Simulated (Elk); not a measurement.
Run on EuP (Fm-3m) — spin–orbit coupling with moments along z; Kerr spectrum broadened by 0.5 eV

Computed with Elk 11.2.3 with local patches, DFT, LDA (Perdew-Wang), all-electron APW+lo, Dirac cores, scalar-relativistic bands with second-variational spin-orbit coupling.

Command: `OMP_NUM_THREADS=2 elk`

```
tasks
  0
  15

xctype
  3

rgkmax
  7.5

gmaxvr
  14.0

lmaxapw
  9

lmaxo
  7

lmaxi
  2

nrmtscf
  1.5

nempty
  14

epspot
  1e-06

epsengy
  1e-05

maxscl
  160

lradstp
  4

swidth
  0.0018375

reducebf
  0.5

spinpol
  .true.

cmagz
  .true.

spinorb
  .true.

sppath
  './'

avec
  0.00000000000 5.58994846783 5.58994846783
  5.58994846783 0.00000000000 5.58994846783
  5.58994846783 5.58994846783 0.00000000000

atoms
  2
  'Eu.in'
  1
  0.000000000000 0.000000000000 0.000000000000   0.00000 0.00000 -0.50000
  'P.in'
  1
  0.500000000000 0.500000000000 0.500000000000   0.00000 0.00000 0.50000

ngridk
  7 7 7

wplot
  90 100 1
  0 0.33
```

Muffin-tin radii in the species files: Eu 2.80, P 2.20 bohr, with local orbitals added for P d. Elk works in atomic units; in this build a moment starts against its seed field.

Run 2 in the same folder changes elk.in so:

```diff
 tasks
-  0
+  1
   15
+  120
 
 epspot
-  1e-06
+  0.0001
 
 epsengy
-  1e-05
+  0.001
 
 maxscl
-  160
+  25
 
 ngridk
-  7 7 7
+  11 11 11
```

Run 3 in the same folder changes elk.in so:

```diff
 tasks
-  1
-  15
-  120
+  122
 
 swidth
-  0.0018375
+  0.018375
 
 spinorb
+  .true.
+
+intraband
   .true.
```

LSJ.OUT:

```
Expectation values are computed only over the muffin-tin

Species : 1 (Eu)
 atom : 1
  L :  -0.1030575976E-18  0.2104641184E-17 -0.5733531488    
  S :   0.2613853739E-19  0.5610522232E-17   3.214169123    
  J :  -0.7691906017E-19  0.7715163416E-17   2.640815974    

Species : 2 (P)
 atom : 1
  L :   0.3565431722E-18  0.1281486101E-18  0.5223287210E-02
  S :   0.3215458795E-20 -0.1422946716E-18 -0.8318317095E-01
  J :   0.3597586310E-18 -0.1414606147E-19 -0.7795988374E-01
```

PLASMA_11.OUT:

```
  0.1093072176     : plasma frequency
```

INFO.OUT of the last self-consistent run, last loops:

```


┌─────────────────┐
│ Loop number : 8 │
└─────────────────┘

Energies :
 Fermi                       :     0.18565245281115
 sum of occupied eigenvalues :     -6867.0600427092
 electron kinetic            :      12131.143568832
 core electron kinetic       :      11937.667881378
 Coulomb                     :     -23059.215084383
 Coulomb potential           :     -18655.800148050
 nuclear-nuclear             :     -952.08868266959
 electron-nuclear            :     -25574.030801466
 Hartree                     :      3466.9043997526
 Madelung                    :     -13731.315010358
 xc potential                :     -341.88288083299
 xc effective B-field        :    -0.52058408842856
 external B-field            :      0.0000000000000
 exchange                    :     -250.74411559904
 correlation                 :     -7.3896977631258
 electron entropic           :    -0.13122190181392E-02
 total energy                :     -11186.206641133
 (external B-field energy excluded from total)

Density of states at Fermi energy :    109.8652784
 (states/Hartree/unit cell)

Estimated indirect band gap :   0.9024440798E-04
 from k-point 112 to k-point 99
Estimated direct band gap   :   0.2608796911E-02
 at k-point 99

Charges :
 core                        :    56.00000000
 valence                     :    22.00000000
 interstitial                :    3.631456734
 muffin-tins (core leakage)
  species : 1 (Eu)
   atom 1                    :    61.06846518     (  0.1651238158E-04)
  species : 2 (P)
   atom 1                    :    13.30007809     (  0.3153648967E-03)
 total in muffin-tins        :    74.36854327
 total calculated charge     :    77.99921837
 total charge                :    78.00000000
 error                       :   0.7816336941E-03

Moments :
 interstitial                :  -0.7902348339E-02
 muffin-tins
  species : 1 (Eu)
   atom 1                    :    6.428345698
  species : 2 (P)
   atom 1                    :  -0.1660463906
 total in muffin-tins        :    6.262299307
 total moment                :    6.254396959

RMS change in Kohn-Sham potential (target) :   0.4372573587E-05 (  0.1000000000E-03)
Absolute change in total energy (target)   :   0.2412065951E-03 (  0.1000000000E-02)

Convergence targets achieved

┌─────────────────┐
│ Loop number : 9 │
└─────────────────┘

Energies :
 Fermi                       :     0.18565096358855
 sum of occupied eigenvalues :     -6867.0602484767
 electron kinetic            :      12131.144148781
 core electron kinetic       :      11937.667691131
 Coulomb                     :     -23059.215899819
 Coulomb potential           :     -18655.798684580
 nuclear-nuclear             :     -952.08868266959
 electron-nuclear            :     -25574.033897566
 Hartree                     :      3466.9066804166
 Madelung                    :     -13731.316557529
 xc potential                :     -341.88512474891
 xc effective B-field        :    -0.52059222888095
 external B-field            :      0.0000000000000
 exchange                    :     -250.74417949843
 correlation                 :     -7.3896984815020
 electron entropic           :    -0.13119126771931E-02
 total energy                :     -11186.206940931
 (external B-field energy excluded from total)

Density of states at Fermi energy :    109.8420971
 (states/Hartree/unit cell)

Estimated indirect band gap :   0.7424774393E-04
 from k-point 112 to k-point 99
Estimated direct band gap   :   0.2594039178E-02
 at k-point 99

Charges :
 core                        :    56.00000000
 valence                     :    22.00000000
 interstitial                :    3.631440202
 muffin-tins (core leakage)
  species : 1 (Eu)
   atom 1                    :    61.06849918     (  0.1651231766E-04)
  species : 2 (P)
   atom 1                    :    13.30006062     (  0.3153645931E-03)
 total in muffin-tins        :    74.36855980
 total calculated charge     :    77.99921838
 total charge                :    78.00000000
 error                       :   0.7816175492E-03

Moments :
 interstitial                :  -0.8120056585E-02
 muffin-tins
  species : 1 (Eu)
   atom 1                    :    6.428354310
  species : 2 (P)
   atom 1                    :  -0.1663943224
 total in muffin-tins        :    6.261959988
 total moment                :    6.253839931

┌──────────────────────────────┐
│ Self-consistent loop stopped │
└──────────────────────────────┘

Warning : core states of species 2 leak from the muffin-tin :   0.3153645931E-03

Wrote STATE.OUT
```

Site moments (μB): Eu1 6.43, P2 -0.17. Cell moment 6.25 μB.

Elk makes no search for lower states. An unnamed-code run of the same cell ends with similar spin moments, but no second code checked the orbital moments or the optical spectrum, which moves with the basis, the empty states and the mesh. Without U a semilocal functional puts the f levels too near the Fermi level, which can change moments and the order of magnetic states; site and cell moments are spin moments. With open f shells a run can end in a state that isn't the lowest. Elk adds the coupling by second variation, which makes splittings of heavy p states low. These are results for the start and cell typed. The real compound can order otherwise, in a larger cell, or not at all, since semilocal functionals at zero temperature often overstate magnetism.

It took 2.7 min on 2 threads of Arm Neoverse V1 (shared host), peak memory 0.24 GiB.
